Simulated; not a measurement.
SCF settings study, LiH3O2

LiH3O2 is taken in the coordinates of a database entry, unrelaxed (space group C2/m), 12 atoms in the cell. Forces or pressure are large there, so the entry is far from the computed equilibrium and may be faulty or of a sample under other conditions. Source: COD entry 2106174; it may be a high-temperature, high-pressure or metastable form.

```
CELL_PARAMETERS angstrom
3.68500 -4.13000 0.00000
3.68500 4.13000 0.00000
-1.10672 0.00000 2.99187
ATOMIC_POSITIONS crystal
H 0.98900 0.22500 0.00400
H 0.77500 0.01100 0.99600
H 0.01100 0.77500 0.99600
H 0.22500 0.98900 0.00400
O 0.79340 0.20660 0.00000
O 0.20660 0.79340 0.00000
Li 0.65260 0.34740 0.50000
Li 0.34740 0.65260 0.50000
H 0.23700 0.23700 0.63100
H 0.76300 0.76300 0.36900
O 0.28570 0.28570 0.39520
O 0.71430 0.71430 0.60480
```

Numbers behind element symbols give the atom's place in this list.

Method: DFT, PBE, PAW, plane waves, scalar-relativistic (development build ahead of 0.2.0).

* Plane-wave cutoff: 420 eV
* k-point mesh: 3×3×6 (Γ-centred)
* Occupations: Fermi–Dirac smearing, 0.05 eV
* Valence electrons: 36
* Spin: off

The starting density is a sum of atomic densities corrected by a trained network, so it is already close to self-consistency.

Gaps of semilocal functionals run low against measured ones.

Launched as:
```sh
dft run input.yaml --threads 2 --pin off --max-ram 5120MiB --backend cpu --events-out ev --progress --plain --runs-dir out
```

Machine: 2 threads of Intel(R) Xeon(R) Platinum 8559C (Emerald Rapids), on a shared host.

One run per row. The search for lower states is off throughout, and rows that name a mixer don't switch to direct minimisation unless they say so. “A, then B” is a new run with the settings A changed by B. Counts include iterations that the program adds to test a close or to solve more bands, and some failed runs stop two short of their limit.

| settings | iteration limit | outcome | wall time (s) | result against the default run |
| --- | --- | --- | --- | --- |
| default SCF settings | default | converged in 7 iterations | 1.2 | reference |
| Anderson, β 0.5, history 4, no preconditioner | 50 | converged in 7 iterations | 0.86 | the same free energy |
| 1 band beyond the filled ones | 50 | converged in 7 iterations | 0.81 | the same free energy |
| linear mixing, β 0.1, no preconditioner | 50 | converged in 47 iterations | 2.5 | the same free energy |
| MSR1 mixing, preconditioner none | 50 | converged in 7 iterations | 0.9 | the same free energy |
| Anderson, β 1.0, history 4, no preconditioner | 50 | converged in 7 iterations | 0.94 | the same free energy |
| fixed occupations | 50 | converged in 7 iterations | 0.85 | free energy unchanged, zero-width estimate unchanged |
| Fermi–Dirac width 0.0005 eV, no switch to direct minimisation | 50 | converged in 7 iterations | 0.9 | free energy unchanged, zero-width estimate unchanged |
| Broyden, β 0.3, history 16, no preconditioner | 50 | converged in 7 iterations | 0.92 | the same free energy |
| unknown smearing fermi | default | input refused | 0.02 | YAML parse error: error: line 27 column 26: unknown occupation method `fermi` (expected fermi_dirac ∣ gaussian ∣ methfessel_paxton ∣ cold ∣ fixed ∣ tetrahedron ∣ [...] |
| misspelt key scf.mixing.betta | default | input refused | 0.02 | YAML parse error: error: line 29 column 13: unknown field `betta`, expected one of algorithm, preconditioner, beta, beta_mag, beta_mag_transverse, tau, ndim, q_tf, eps_inf, rho_ref, vacuum_switching, restart, globalisation, [...] |

With the default settings (MSR1 mixing, preconditioner none) the run converges, with a gap of 3.85 eV on the k-mesh. At the default threshold and band count the same state takes 7 iterations at best (“default SCF settings”) and 47 at worst (“linear mixing, β 0.1, no preconditioner”). 2 of 11 runs gave no result.
